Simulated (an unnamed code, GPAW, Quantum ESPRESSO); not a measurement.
MnPt3: programs and potentials compared

```
Pt Mn
1.0
     3.90000    0.00000    0.00000
     0.00000    3.90000    0.00000
     0.00000    0.00000    3.90000
Pt Mn
3 1
Direct
  0.50508 0.49345 0.00350
  0.50341 0.98534 0.50385
  0.99407 0.50138 0.50788
  0.99933 0.99459 0.01208
```

Atoms were shifted at random by some hundredths of an Å from the given cell, which wasn't relaxed again for these runs.

Alike in all runs: task single point; functional PBEsol; k mesh 7 × 7 × 7; occupations fermi-dirac, width 0.05 eV; collinear spin, ferromagnetic start; no spin-orbit coupling. Pressure is positive in compression and, in plane waves, holds the error of the finite cutoff.

```csv
program and potentials,plane-wave cutoff (eV),notes,pressure (GPa),net moment per atom (μB),largest force (eV/Å)
"GPAW, PAW data sets generated for this functional",600,-,-4.24,1.05,0.787
"Quantum ESPRESSO, GBRV 1.5 PBEsol",612,-,-5.31,1.05,0.796
"unnamed code, all-electron LAPW, scalar-relativistic",-,-,-4.49,1.05,0.797
```

Force on atom 3 (Pt), eV/Å:

```tsv
program and potentials	x	y	z
GPAW, PAW data sets generated for this functional	0.576	-0.532	-0.070
Quantum ESPRESSO, GBRV 1.5 PBEsol	0.585	-0.536	-0.073
unnamed code, all-electron LAPW, scalar-relativistic	0.586	-0.536	-0.073
```

The pressure spans -5.31 (Quantum ESPRESSO, GBRV 1.5 PBEsol) to -4.24 GPa (GPAW, PAW data sets generated for this functional), with all-electron results at -4.49. All agree on the net moment per atom. The state is the one that the start led to, which needn't be the lowest.

The functional is the same throughout but for its coding, so the spread measures potentials, basis and numerics; runs on potential files found faulty are left out.

Wall time of the runs with 4 atoms in the input: PBEsol single point in the unnamed code, 6.7 min on 4 threads of Arm Neoverse V2. The hosts were shared, and the unnamed code was a development build. Quantum ESPRESSO was version 7.5.
